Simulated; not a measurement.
A run of the program is set up as follows.

File run.py:

```python
import json

import ase.io
import numpy as np

import dft as az

atoms = ase.io.read("Sc2C.cif")
atoms.info.pop("occupancy", None)

calculation = (
    az.Crystal.from_ase(atoms)
    .calculation()
    .kpoints(9, 9, 5)
    .functional("r2scan")
    .pseudopotentials(kind="paw", accuracy="standard")
    .scf(extra_bands=18)
    .occupations(method="fermi_dirac", width=0.05)
    .wannier(mesh=(4, 4, 4), projections=(az.TrialShell(site=2, l="p"), az.TrialShell(site=0, l="d"),
        az.TrialShell(site=1, l="d")), minimise=True, disentanglement_window=(-1.5, 20.0),
        disentanglement_frozen_window=(0.0, 8.3), write_xyz=True)
    .band_table(publish=True)
)
outcome = calculation.run(threads=2, events_out="events.jsonl")

report = outcome.report
for line in open("events.jsonl"):
    event = json.loads(line)
    if event["event"] == "scf_iter":
        d = event["data"]
        print(f"SCF {d['iter']:3d}  HF = {d['harris_foulkes_ev']:.6f} eV  dr2 = {d['dr2_ev']:.2e} eV")
    elif event["event"] in ("relax_step", "md_step"):
        d = event["data"]
        print(f"{event['event']} {d['step']:3d}  E = {d['lagrangian_ev']:.6f} eV")
np.set_printoptions(precision=5, suppress=True, linewidth=110)
print("converged:", report["converged"], "after", report["n_iterations"], "iterations")
print(f"free energy {report['free_energy_ev']:.6f} eV, Fermi level {report['fermi_energy_ev']:.4f} eV")
for key in ("band_edges_ev", "magnetization_mub", "site_moments_mub", "site_moments_nc_mub", "forces_ev_ang",
                "stress_gpa"):
    if report.get(key) is not None:
        print(key, np.array(report[key]), sep="\n")
```

Sc2C.cif

```cif
data_Sc2C
_cell_length_a 3.49177867
_cell_length_b 3.49177867
_cell_length_c 5.91930785
_cell_angle_alpha 90.00000000
_cell_angle_beta 90.00000000
_cell_angle_gamma 120.00000000
_space_group_name_H-M_alt 'P-3m1'
_space_group_name_Hall '-P 3 2"'
_space_group_IT_number 164
loop_
_space_group_symop_operation_xyz
'x,y,z'
'-x,-y,-z'
'-y,x-y,z'
'y,-x+y,-z'
'-x+y,-x,z'
'x-y,x,-z'
'y,x,-z'
'-y,-x,z'
'x-y,-y,-z'
'-x+y,y,z'
'-x,-x+y,-z'
'x,x-y,z'
loop_
_atom_site_label
_atom_site_type_symbol
_atom_site_symmetry_multiplicity
_atom_site_Wyckoff_symbol
_atom_site_fract_x
_atom_site_fract_y
_atom_site_fract_z
_atom_site_occupancy
Sc1 Sc 2 d 0.3333333333 0.6666666667 0.2824363300 1
C1 C 1 b 0.0000000000 0.0000000000 0.5000000000 1
```

Potentials or basis: SSSP efficiency PAW.

Run with:

```console
$ python run.py
```

Q: Estimate the total Wannier spread.

A: 21.81 Å² over 13 functions.

Q: Predict the band gap on the k mesh.

A: None (metal or under the smearing width).

Wannier centres (Å) and spreads (Å²):
```tsv
function	x	y	z	spread
1	0.035	1.996	1.615	1.044
2	1.747	1.007	4.255	1.054
3	-0.004	2.019	1.660	1.063
4	1.775	0.974	4.245	1.137
5	1.793	1.002	4.245	1.139
6	-0.029	2.011	1.660	1.147
7	-0.011	2.044	1.660	1.147
8	1.664	1.055	4.404	1.366
9	-0.010	0.006	2.972	1.488
10	-0.003	0.002	2.967	1.490
11	-0.066	0.039	2.862	2.207
12	0.315	3.890	0.644	3.687
13	1.443	0.134	4.846	3.847
```

Caveat: some levels weren't fully converged.

A run of the calculation behind this (3 atoms in its input) needed 53 s of wall time on 2 threads of Arm Neoverse V1. The host was shared with other jobs. The program was a development build.
